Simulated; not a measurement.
Nb2O5: band structure with PBE

The system is Nb2O5.

```
Nb O
1.0
     3.09110   -2.62631    0.00000
     3.09110    2.62631    0.00000
    -2.80016    0.00000    5.13074
Nb O
2 5
Direct
  0.15030 0.22909 0.29506
  0.77091 0.84970 0.70494
  0.36268 0.79107 0.35373
  0.76211 0.88408 0.03605
  0.11592 0.23789 0.96395
  0.20893 0.63732 0.64627
  0.71714 0.28286 0.50000
```

The cell comes from a database or a generator and needn't be the stable form of this composition.

```
Program                             : unnamed code
Task                                : band structure
Functional                          : PBE
Potentials or basis                 : built-in PAW
Cutoff                              : 420 eV (not typed: the program's choice for these potentials)
k mesh                              : 7 × 7 × 5
Occupations                         : fermi-dirac, width 0.05 eV
Spin                                : no spin polarisation
Path                                : [["X", "G", "Y"], ["L", "G", "Z"], ["N", "G", "M"], ["R", "G"]]
Points for each segment of the path : 10
```

```
Pressure                : -5.4 GPa
Largest force           : 0.666 eV/Å
Band gap on the k mesh  : 1.94 eV, indirect (least direct gap 2.42 eV)
Band gap along the path : 1.89 eV, indirect (least direct gap 2.42 eV)
```

Forces in eV/Å, atoms in the order of the input:
```
Nb  -0.004 -0.331 -0.342
Nb   0.004 -0.331  0.342
O    0.231  0.278  0.201
O    0.585 -0.045 -0.316
O   -0.585 -0.045  0.316
O   -0.231  0.278 -0.201
O    0.000  0.197  0.000
```

Stress tensor (GPa, compression positive):
```
-4.61  0.00 -0.46
 0.00 -4.14  0.00
-0.46  0.00 -7.49
```

Levels at the corners of the path, in eV from the valence-band top:
| point | band 26 | band 27 | band 28 | band 29 | band 30 | band 31 |
| --- | --- | --- | --- | --- | --- | --- |
| X | -1.31 | -1.07 | -0.61 | 2.58 | 3.08 | 3.37 |
| Γ | -1.41 | -1.02 | 0.00 | 2.95 | 3.07 | 3.35 |
| Y | -0.86 | -0.76 | -0.66 | 1.89 | 2.89 | 3.36 |
| L | -1.15 | -0.55 | -0.30 | 2.13 | 2.53 | 2.88 |
| Γ | -1.41 | -1.02 | 0.00 | 2.95 | 3.07 | 3.35 |
| Z | -1.31 | -1.07 | -0.61 | 2.58 | 3.08 | 3.37 |
| N | -1.13 | -0.51 | -0.28 | 2.21 | 2.37 | 3.09 |
| Γ | -1.41 | -1.02 | 0.00 | 2.95 | 3.07 | 3.35 |
| M | -1.08 | -0.83 | -0.81 | 3.13 | 3.28 | 3.32 |
| R | -0.86 | -0.76 | -0.66 | 1.89 | 2.89 | 3.36 |
| Γ | -1.41 | -1.02 | 0.00 | 2.95 | 3.07 | 3.35 |

Run time: 11 s on 4 threads of Arm Neoverse V2, with other jobs on the host, peak memory 0.49 GiB.

Caveat: the k mesh misses the band edges, so the gap on the mesh is wider than the one along the path; the pressure holds a Pulay correction of +0.7 GPa for the finite cutoff.
